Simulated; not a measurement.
# CsBrF6: relaxation

The command:

```bash
dft run input.yaml --threads 2 --pin off --max-ram 3584MiB --backend cpu --events-out ev --progress --plain --runs-dir out
```

The input file (plane waves):

```yaml
crystal:
  lattice:
    - [5.193023, 0.0, 0.0]
    - [-0.587953, 5.159632, 0.0]
    - [-0.587953, -0.65876, 5.117408]
  atoms:
    - { symbol: F, position: [0.0778, 0.8089, 0.7042] }
    - { symbol: F, position: [0.7042, 0.0778, 0.8089] }
    - { symbol: F, position: [0.8089, 0.7042, 0.0778] }
    - { symbol: F, position: [0.9222, 0.1911, 0.2958] }
    - { symbol: F, position: [0.2958, 0.9222, 0.1911] }
    - { symbol: F, position: [0.1911, 0.2958, 0.9222] }
    - { symbol: Cs, position: [0.5, 0.5, 0.5] }
    - { symbol: Br, position: [0.0, 0.0, 0.0] }
  symmetry: { tolerance: 0.0003 }
kpoints:
  mp_grid: { grid: [4, 4, 4], shift: [0, 0, 0] }
magnetization:
  spin_polarized: false
scf:
  occupations: { method: fermi_dirac }
  lower_state_search: "off"
hamiltonian:
  pseudopotentials: { kind: paw }
  xc: pbe
basis:
  ecutwfc: 420
  fft_grid_basis: typed
relax:
  max_steps: 40
  cell: { p_target: 20.0 }
  f_tol: 0.03
output:
  forces: true
  stress: true
  eigenvalues: true
  bader: true
  populations: true
  elf: true
  write_potential: true
  volumetric_format: npy
  dos:
    e_range: [-12, 8]
    de: 0.05
    projected: { site_lists: { Br: [Br], Cs: [Cs], F: [F] } }
  write_density: true
checkpoint:
  read: saved_state
```

Origin of the cell: a database entry, scaled a little.

The smearing width isn't typed, so it takes its default of 0.1 eV.

The saved state is a converged single point of the same cell.

Output (shortened):

```
Warning: crystal.lattice misses the space group found at crystal.symmetry.tolerance 3.0e-4 in a digit that the deck types, which is why this is a warning: making the lattice exact moves one o […]
Pseudopotentials: kind: paw
Pseudopotential: F, paw, valence charge 7, recommended cutoff 420 eV (normal), F.paw
Pseudopotential: Cs, paw, valence charge 9, recommended cutoff 420 eV (normal), Cs.paw
Pseudopotential: Br, paw, valence charge 7, recommended cutoff 420 eV (normal), Br.paw
Functional definition: PBE
  exchange = pbe_x(kappa = kappa, mu = beta*pi^2/3)
  correlation = pbe_c(beta = beta)
Crystal: 8 atoms, lattice volume = 137.116 Å³
Basis set: ecut = 420 eV, 2709 PW (Γ), exchange–correlation on 72×72×72 points (8 copies of the dense FFT grid, shifted against one another)
Bands: 37, of which v1, the nominal top of the filled ones, is band 29 counted from 1 (28 counted from 0)
[… 10 lines left out …]
Initial density: read from a saved state, or passed on in memory by an earlier SCF of this step, an earlier step, the calling program or the single point that the run made first
Functional: x = pbe(κ = 0.804, μ = 0.219515), c = pbe(β = 0.066725)
SCF iter   1: F=—  HF=-13299.476611 eV  Δρ=1.11e-3  dr2=3.73e-4
SCF iter   2: F=—  HF=-13299.479760 eV  Δρ=5.30e-4  dr2=7.29e-5
SCF iter   3: F=—  HF=-13299.480724 eV  Δρ=2.26e-4  dr2=1.71e-5
SCF iter   4: F=—  HF=-13299.480948 eV  Δρ=2.47e-5  dr2=4.32e-7
SCF iter   5: F=-13299.480950 eV  HF=-13299.480950 eV  Δρ=3.22e-6  dr2=1.11e-8
relax step   1: F+E_penalty+E_count = -13299.480950 eV  Δ(F+E_penalty+E_count) = +0.000e0 eV  max|allowed force component| = 1.065e0 eV/Å  Δτ_max = 0.0000 Å  P = +7.516 GPa  Ω = 137.116 Å³  ( […]
relax step   2: F+E_penalty+E_count = -13298.996813 eV  Δ(F+E_penalty+E_count) = +4.841e-1 eV  max|allowed force component| = 7.696e-1 eV/Å  Δτ_max = 0.0986 Å  P = +12.785 GPa  Ω = 118.247 Å³ […]
relax step   3: F+E_penalty+E_count = -13297.915345 eV  Δ(F+E_penalty+E_count) = +1.081e0 eV  max|allowed force component| = 4.852e-1 eV/Å  Δτ_max = 0.0979 Å  P = +21.300 GPa  Ω = 103.630 Å³ […]
relax step   4: F+E_penalty+E_count = -13297.693479 eV  Δ(F+E_penalty+E_count) = +2.219e-1 eV  max|allowed force component| = 6.038e-2 eV/Å  Δτ_max = 0.1141 Å  P = +21.091 GPa  Ω = 100.747 Å³ […]
relax step   5: F+E_penalty+E_count = -13297.789557 eV  Δ(F+E_penalty+E_count) = -9.608e-2 eV  max|allowed force component| = 6.863e-2 eV/Å  Δτ_max = 0.0343 Å  P = +19.740 GPa  Ω = 101.487 Å³ […]
relax step   6: F+E_penalty+E_count = -13297.804805 eV  Δ(F+E_penalty+E_count) = -1.525e-2 eV  max|allowed force component| = 3.807e-3 eV/Å  Δτ_max = 0.0108 Å  P = +19.967 GPa  Ω = 101.603 Å³ […]
relax step   7: F+E_penalty+E_count = -13297.798759 eV  Δ(F+E_penalty+E_count) = +6.046e-3 eV  max|allowed force component| = 4.403e-4 eV/Å  Δτ_max = 0.0005 Å  P = +20.007 GPa  Ω = 101.552 Å³ […]
relax step   8: F+E_penalty+E_count = -13297.770736 eV  Δ(F+E_penalty+E_count) = +2.802e-2 eV  max|allowed force component| = 1.042e-3 eV/Å  Δτ_max = 0.0000 Å  P = +19.339 GPa  Ω = 101.552 Å³  stress off target by 6.65e-1 GPa […]
relax step   9: F+E_penalty+E_count = -13297.691472 eV  Δ(F+E_penalty+E_count) = +7.926e-2 eV  max|allowed force component| = 5.453e-3 eV/Å  Δτ_max = 0.0037 Å  P = +20.116 GPa  Ω = 100.885 Å³ […]
relax step  10: F+E_penalty+E_count = -13297.700531 eV  Δ(F+E_penalty+E_count) = -9.058e-3 eV  max|allowed force component| = 2.965e-4 eV/Å  Δτ_max = 0.0006 Å  P = +20.002 GPa  Ω = 100.960 Å³ […]
relax step  11: F+E_penalty+E_count = -13297.697945 eV  Δ(F+E_penalty+E_count) = +2.585e-3 eV  max|allowed force component| = 3.932e-4 eV/Å  Δτ_max = 0.0000 Å  P = +19.957 GPa  Ω = 100.960 Å³  stress off target by 4.86e-2 GPa […]
SCF 11 converged in 5 iterations: F = -13297.697945 eV  dr2 = 3.41e-11
basis re-selected at this cell: Δ(F+E_penalty+E_count) = +2.585e-3 eV, ΔP = -0.045 GPa vs the last step (what re-selecting the basis moved, of the pressure what is left beyond the Pulay corre […]
SCF converged after 5 iterations
Free energy (F): -13297.697945 eV
Harris-Foulkes:  -13297.697945 eV  (|F-HF|=5.46e-12)
Internal energy: -13297.697945 eV  (E = F + TS)
E sigma→0 (E₀):  -13297.697945 eV
Entropy (-TS):   -0.000000 eV (-0.000 meV/atom)
Fermi energy:    6.650367 eV
--- Per-component energies (eV) ---
  E_band       = -196.029411
  E_kinetic    = 1514.926452
  E_local      = -3724.984692  (includes V_loc(G=0)·N_el)
  E_nonlocal   = 543.449388
  E_hartree    = 1370.773422
  E_xc         = -914.697728
  E_vxc        = -841.625291  (∫ρ·V_xc dr)
  E_paw        = -8518.062225  (= ΣΔE_a)
  E_vpaw       = -429.354329  (= ΣTr[D̂ρ^β])
  E_aug_tail   = 0.012227  (compensation charges beyond the density's cutoff)
  E_ewald      = -3569.114790
  E_smearing   = -0.000000  (= −TS)
  Σ components = -13297.697945   (vs F -13297.697945, Δ=0.00e0)
--- Forces (eV/Å), atoms counted from 1 ---
  atom   1  F     -0.000393    -0.000054     0.000269
  atom   2  F      0.000317    -0.000360    -0.000019
  atom   3  F     -0.000009     0.000318    -0.000359
  atom   4  F      0.000393     0.000054    -0.000269
  atom   5  F     -0.000317     0.000360     0.000019
  atom   6  F      0.000009    -0.000318     0.000359
  atom   7  Cs    -0.000000     0.000000     0.000000
  atom   8  Br     0.000000    -0.000000    -0.000000
  max |Σ_I F_I| component: 3.31e-18 eV/Å
--- Stress (GPa, compression-positive) ---
       19.957219      -0.002254      -0.002563
       -0.002254      19.956705      -0.002872
       -0.002563      -0.002872      19.955966
  P = ⅓ Tr σ = 19.9566 GPa (199.566 kbar)
--- Relaxed structure (9 steps of the walk, 9 accepted, 2 SCFs on fresh bases) ---
  F+E_penalty+E_count = -13297.697945 eV   max|allowed force component| = 3.932e-4 eV/Å   (the final SCF, on the basis selected at the relaxed cell)
  cell:  # Å, volume = 100.9598 Å³
    - [4.700974, -0.042732, -0.048585]
    - [-0.574700, 4.665908, -0.048584]
    - [-0.574700, -0.643909, 4.621519]
  atoms:
    - { symbol: F, position: [0.076710, 0.809908, 0.650234] }
    - { symbol: F, position: [0.650234, 0.076710, 0.809908] }
    - { symbol: F, position: [0.809908, 0.650234, 0.076710] }
    - { symbol: F, position: [0.923290, 0.190092, 0.349766] }
    - { symbol: F, position: [0.349766, 0.923290, 0.190092] }
    - { symbol: F, position: [0.190092, 0.349766, 0.923290] }
    - { symbol: Cs, position: [0.5, 0.5, 0.500000] }
    - { symbol: Br, position: [6.023e-19, 0.0, 1.132e-18] }
--- Löwdin populations: 8 sites ---
  site symbol       q [e]
     0      F      7.4459
     1      F      7.4459
     2      F      7.4459
     3      F      7.4459
     4      F      7.4459
     5      F      7.4459
     6     Cs      8.1894
     7     Br      4.7326
  spilling = 0.006937 (of n_electrons = 58.000000)
--- Bader charges: 8 sites ---
  site symbol  charge [e]  shift [e]
     0      F     -0.5539     0.0020
     1      F     -0.5539     0.0020
     2      F     -0.5539     0.0020
     3      F     -0.5539     0.0020
     4      F     -0.5539     0.0020
     5      F     -0.5539     0.0020
     6     Cs      0.9566     0.0000
     7     Br      2.3670     0.0119
  estimated error of the sums over rays = 5.1e-4 e
```

The starting structure.

Space group R-3 (No. 148); the run's cell has a = 5.193 Å, b = 5.193 Å, c = 5.193 Å, α = 96.50°, β = 96.50°, γ = 96.50°. Shortest distances: Br–F 1.84 Å, F–F 2.59 Å, Cs–F 3.07 Å.

The relaxed structure.

Space group R-3 (No. 148); the run's cell has a = 4.701 Å, b = 4.701 Å, c = 4.701 Å, α = 97.54°, β = 97.54°, γ = 97.54°. Shortest distances: Br–F 1.87 Å, F–F 2.54 Å, Cs–F 2.73 Å, Br–Cs 3.50 Å.

| Property | Result |
| --- | --- |
| Enthalpy lowered by | 341.3 meV/atom |
| Volume change | -26.37 % |
| Final pressure | 19.96 GPa |
| Relaxation steps listed | 11 |
| Gap on the mesh | 3.80 eV |

Caveats: the relaxation held the start's symmetry, so the end may be a saddle point.

Time: 56 s on 2 threads of Intel(R) Xeon(R) Platinum 8375C CPU @ 2.90GHz (Ice Lake), on a shared host, peak memory 0.51 GiB, from a saved density.
